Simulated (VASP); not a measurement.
Write the native input for VASP 6.6.1 that does the following.

```yaml
Task: relaxation of cell and atoms
Functional: PBEsol
Potentials_or_basis: VASP PAW PBE potentials, release 64 (Ti_sv, Bi_d, O)
Cutoff: 600 eV
k_mesh: 6 × 6 × 6
Occupations: gaussian, width 0.03 eV
Spin: no spin polarisation
Further_INCAR_settings: ALGO = Normal; EDIFF = 1e-07; IBRION = 2; EDIFFG = -0.005; NSW = 90; ISIF = 3
```

The structure of Ti2Bi2O7 lies in POSCAR:

```
Ti2Bi2O7                                
1.0
    0.0000000000      5.1460222093      5.1460222093
    5.1460222093      0.0000000000      5.1460222093
    5.1460222093      5.1460222093     -0.0000000000
  Ti              Bi              O             
     4     4    14
Direct
     0.1250000000000000    0.6250000000000000    0.6250000000000000
     0.6250000000000000    0.6250000000000000    0.1250000000000000
     0.6250000000000000    0.6250000000000000    0.6250000000000000
     0.6250000000000000    0.1250000000000000    0.6250000000000000
     0.1250000000000000    0.1250000000000000    0.1250000000000000
     0.6250000000000000    0.1250000000000000    0.1250000000000000
     0.1250000000000000    0.6250000000000000    0.1250000000000000
     0.1250000000000000    0.1250000000000000    0.6250000000000000
     0.6989905138226545    0.3010094861773455    0.3010094861773455
     0.3010094861773455    0.6989905138226545    0.3010094861773455
     0.0000000000000000    0.0000000000000000    0.0000000000000000
     0.5510094861773455    0.9489905138226545    0.9489905138226545
     0.3010094861773455    0.3010094861773455    0.6989905138226545
     0.3010094861773455    0.6989905138226545    0.6989905138226545
     0.6989905138226545    0.3010094861773455    0.6989905138226545
     0.9489905138226545    0.5510094861773455    0.9489905138226545
     0.9489905138226545    0.5510094861773455    0.5510094861773455
     0.6989905138226545    0.6989905138226545    0.3010094861773455
     0.5510094861773455    0.9489905138226545    0.5510094861773455
     0.5510094861773455    0.5510094861773455    0.9489905138226545
     0.9489905138226545    0.9489905138226545    0.5510094861773455
     0.2500000000000000    0.2500000000000000    0.2500000000000000
```

The cell comes from a database or a generator and needn't be the stable form of this composition.

The input as run:

INCAR

```
SYSTEM = Ti2Bi2O7
ALGO = Normal ; EDIFF = 1E-7
EDIFFG = -0.005 ; ENCUT = 600
GGA = PS ; IBRION = 2
ISIF = 3 ; ISMEAR = 0
KPAR = 4 ; LASPH = .TRUE.
LCHARG = .FALSE. ; LREAL = .FALSE.
LWAVE = .FALSE. ; NELM = 80
NSW = 90 ; PREC = Accurate
SIGMA = 0.03
```

KPOINTS

```
k-points
0
G
  6 6 6
  0 0 0
```

Potentials or basis: VASP PAW PBE potentials, release 64 (Ti_sv, Bi_d, O).

The run is started by

```sh
$ cat potpaw_PBE.64/Ti_sv/POTCAR potpaw_PBE.64/Bi_d/POTCAR potpaw_PBE.64/O/POTCAR > POTCAR
$ mpirun -np 4 vasp_std > vasp.out
```

It gave:

```yaml
Relaxed_volume: 12.40 Å³/atom
Relaxed_cell: a = 7.279 Å, b = 7.279 Å, c = 7.279 Å, α = 60.00°, β = 60.00°, γ = 60.00°
Space_group_after_relaxing_to_0.05_Å: Fd-3m (No. 227)
Energy_gained_by_relaxing: 0.0 meV/atom
Ionic_steps: 3
Pressure_after_relaxing: 0.0 GPa
Largest_force_after_relaxing: 0.004 eV/Å
Band_gap_on_the_k_mesh: 2.64 eV, indirect (least direct gap 2.64 eV)
```

Caveat: the PAW data sets were made with another functional, which shifts forces and pressure a little; spin-orbit coupling is left out, which as a rule narrows the gap of such compounds by several tenths of an eV.

Wall time 16 min on 4 MPI ranks on AMD EPYC 7R43 64-Core Processor (Zen 3) (shared host), peak memory 0.8 GiB a rank.
